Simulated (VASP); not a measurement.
A run of VASP 6.6.1 is set up as follows.

Contents of INCAR:

```
SYSTEM = Te2Au
PREC = Accurate ; ENCUT = 520
EDIFF = 1E-7 ; ISMEAR = 1
SIGMA = 0.1 ; LREAL = .FALSE.
LASPH = .TRUE. ; NELM = 80
ALGO = Normal ; ISIF = 2
LWAVE = .FALSE. ; LCHARG = .FALSE.
LMAXMIX = 4 ; GGA = CA
NBANDS = 18 ; KPAR = 4
```

File KPOINTS:

```
Automatic mesh
0
G
  10 10 8
  0 0 0
```

File POSCAR:

```
Te2Au                                   
1.0
    3.5999733178     -2.0767639485      0.0020715890
    3.5999733178      2.0767639485      0.0020715890
   -0.0002240152      0.0000000000      5.0795989945
  Te              Au            
     2     1
Direct
     0.6670313701027920    0.6670313701027920    0.2892208096069265
     0.3329686298972079    0.3329686298972079    0.7107791903930736
     0.0000000000000000    0.0000000000000000    0.0000000000000000
```

Contents of KPOINTS_OPT:

```
explicit points
198
Reciprocal
 0.0000000000  0.0000000000  0.0000000000 1
 0.0555509393  0.0555509393 -0.1013008187 1
 0.1111018786  0.1111018786 -0.2026016373 1
 0.1666528178  0.1666528178 -0.3039024560 1
 0.2222037571  0.2222037571 -0.4052032747 1
 0.2777546964  0.2777546964 -0.5065040933 1
[... 190 lines left out ...]
 0.6559652000  0.3440348000 -0.4717562900 1
 0.6559652000  0.3440348000 -0.5282437100 1
```

Potentials or basis: VASP PAW LDA potentials, release 64 (Te, Au).

Launch:

```console
$ cat potpaw_LDA.64/Te/POTCAR potpaw_LDA.64/Au/POTCAR > POTCAR
$ mpirun -np 4 vasp_std > vasp.out
```

Problem. Estimate the largest force.

Solution. 0.074 eV/Å.

Problem. Predict the band gap along the path.

Solution. None (metal or under the smearing width).

Stress tensor (GPa, compression positive):
```
-1.75  0.00 -0.02
 0.00 -1.71  0.00
-0.02  0.00 -1.53
```

Caveat: spin-orbit coupling is left out, which moves the levels of the heavy elements.

Timing: the LDA band structure behind this (3 atoms in its input) took 49 s on 4 MPI ranks of Intel Xeon 6975P-C (Granite Rapids). The host was shared with other jobs, which can slow a run.
